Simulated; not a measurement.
SnPbO3:

```
CELL_PARAMETERS angstrom
4.12767 0.00000 0.00000
0.00000 4.12767 0.00000
0.00000 0.00000 4.12767
ATOMIC_POSITIONS crystal
Pb 0.00000 0.00000 0.00000
Sn 0.50000 0.50000 0.50000
O 0.00000 0.50000 0.50000
O 0.50000 0.00000 0.50000
O 0.50000 0.50000 0.00000
```

The cell comes from a database or a generator and needn't be the stable form of this composition.

```yaml
Program: an electronic-structure code
Task: single point
Functional: PBE
Potentials_or_basis: built-in PAW
Cutoff: "420 eV (not typed: the program's choice for these potentials)"
k_mesh: 7 × 7 × 7
Occupations: fermi-dirac, width 0.05 eV
Spin: no spin polarisation
```

On this cell: pressure -0.5 GPa; largest force zero by symmetry; band gap on the k mesh 1.08 eV, indirect (least direct gap 2.02 eV).

The same run follows on a disturbed copy (atoms moved at random, drawn with an rms of 0.05 Å):

```xyz
5
Lattice="4.1277 0.0000 0.0000 0.0000 4.1277 0.0000 0.0000 0.0000 4.1277" Properties=species:S:1:pos:R:3 pbc="T T T"
Pb    0.0158    0.0036   -0.0465
Sn    2.0912    2.0460    2.0529
O    -0.0114    2.1298    2.0092
O     2.0275   -0.0218    2.0769
O     2.0895    2.0615    0.0064
```

Question: What changes?

Answer: The energy moves by +5.5 meV/atom; pressure -0.3 GPa; largest force 0.651 eV/Å; band gap on the k mesh 1.11 eV, indirect (least direct gap 2.04 eV).

Forces in eV/Å, atoms in the order of the input:
```
Pb   0.088 -0.177  0.039
Sn  -0.589 -0.009  0.160
O    0.616 -0.134  0.162
O   -0.021  0.377  0.083
O   -0.095 -0.057 -0.443
```

Stress tensor (GPa, compression positive):
```
-0.06  0.11  0.02
 0.11 -0.46  0.02
 0.02  0.02 -0.32
```

Caveats: odd divisions of the mesh miss points on the zone boundary, where band edges often lie, so the gap on the mesh can be too wide; spin-orbit coupling is left out, which as a rule narrows the gap of such compounds by several tenths of an eV.

A k mesh can miss the band edges.

Cost: of two timed runs behind this (PBE single point; inputs of 5 atoms), the shorter needed 1.7 s of wall time and the longer 18 s, on 2 threads of Intel Xeon at 2.7 GHz. Launch command: `dft run input.yaml --threads 2 --pin off --max-ram 5120MiB --backend cpu --events-out ev --progress --plain --runs-dir out`. The hosts were shared, so the times are rough. The program was a development build.
